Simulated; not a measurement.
FeO:

```
CELL_PARAMETERS angstrom
-1.60210 1.60210 2.08339
1.60210 -1.60210 2.08339
1.60210 1.60210 -2.08339
ATOMIC_POSITIONS crystal
Fe 0.00000 0.00000 0.00000
O 0.50000 0.50000 0.00000
```

The cell comes from a database or a generator and needn't be the stable form of this composition.

Base run:

| Item | Value |
| --- | --- |
| Program | unnamed code |
| Functional | r2SCAN |
| Potentials or basis | all-electron LAPW, scalar-relativistic |
| Cutoff | 376 eV (chosen from the basis error) |
| Basis error allowed | 0.001 eV/atom |
| k mesh | 12 × 12 × 12 |
| Occupations | fermi-dirac, width 0.05 eV |
| Spin | collinear spin, ferromagnetic start |
| Starting moments | [3.0, 0.0] μB |

Its results: pressure -11.8 GPa; net moment 4.00 μB per cell; site moments Fe +3.65; O +0.27 μB.

Question: The run is repeated on the same cell with these changes: functional from r2SCAN to LDA. What comes out?

Answer: Pressure -22.5 GPa; net moment 4.00 μB per cell; site moments Fe +3.56; O +0.33 μB.

Caveats: a cell with one magnetic atom can't hold antiferromagnetic order, which such compounds often take.

Wall-clock times with 2 atoms in the input: LDA band structure, 88 s; r2SCAN band structure, 16 min. They ran on 2 threads of Intel Xeon at 2.5 GHz (Skylake/Cascade Lake). Each time covers all that its run computed. The hosts were shared with other jobs. The program was a development build.
